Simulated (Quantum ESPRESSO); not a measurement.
**GaAs under changes of volume**

One of the cells (19.367 Å³/atom); the others are scaled copies at fixed shape and fractional positions:

```
As Ga
1.0
    -2.47805    2.63170    1.48483
     2.47805   -2.63170    1.48483
     2.47805    2.63170   -1.48483
As Ga
1 1
Direct
  0.95242 0.95242 0.00000
  0.60206 0.10206 0.50000
```

Measurements of this composition are mostly on another form, of space group No. 216.

- Program: Quantum ESPRESSO 7.5
- Functional: PBE
- Potentials or basis: SSSP 1.3 efficiency PBE
- Cutoff: 952 eV
- Density cutoff: 7619 eV
- k mesh: 10 × 10 × 10
- Occupations: fermi-dirac, width 0.05 eV
- Spin: no spin polarisation

```tsv
volume (Å³/atom)	energy over the lowest point (meV/atom)	pressure (GPa)	largest force (eV/Å)
18.205	?	?	?
18.592	6.41	2.7	0.009
18.979	1.47	1.2	0.012
19.367	0.00	-0.2	0.015
19.754	1.68	-1.4	0.017
20.141	6.18	-2.5	0.019
20.529	13.20	-3.5	0.021
```

Q: What does the run at 18.205 Å³/atom give?

A: Energy over the lowest point 15.19 meV/atom; pressure 4.4 GPa; largest force 0.005 eV/Å.

Worked out: A Birch-Murnaghan fit of order 3 (a polynomial in V^(-2/3)) to the other rows has its minimum at 19.35 Å³/atom with B0 = V·E''(V) = 65 GPa and B' = 4.4 at fixed shape and positions, which overstates the stiffness. It gives 15.25 meV/atom at 18.205 Å³/atom, against the run's 15.19, and -dE/dV = 4.5 GPa, against 4.4.

Energies are extrapolated to zero smearing.

Cost: 7 timed runs behind this (PBE single point; inputs of 2 atoms) needed 1.9 to 2.7 min of wall time each (median 2.2 min), on 2 MPI ranks of Arm Neoverse V1. Launch command: `OMP_NUM_THREADS=1 mpirun -n 2 pw.x -nk 2 -in pw.in > pw.out`. The hosts were shared with other jobs.
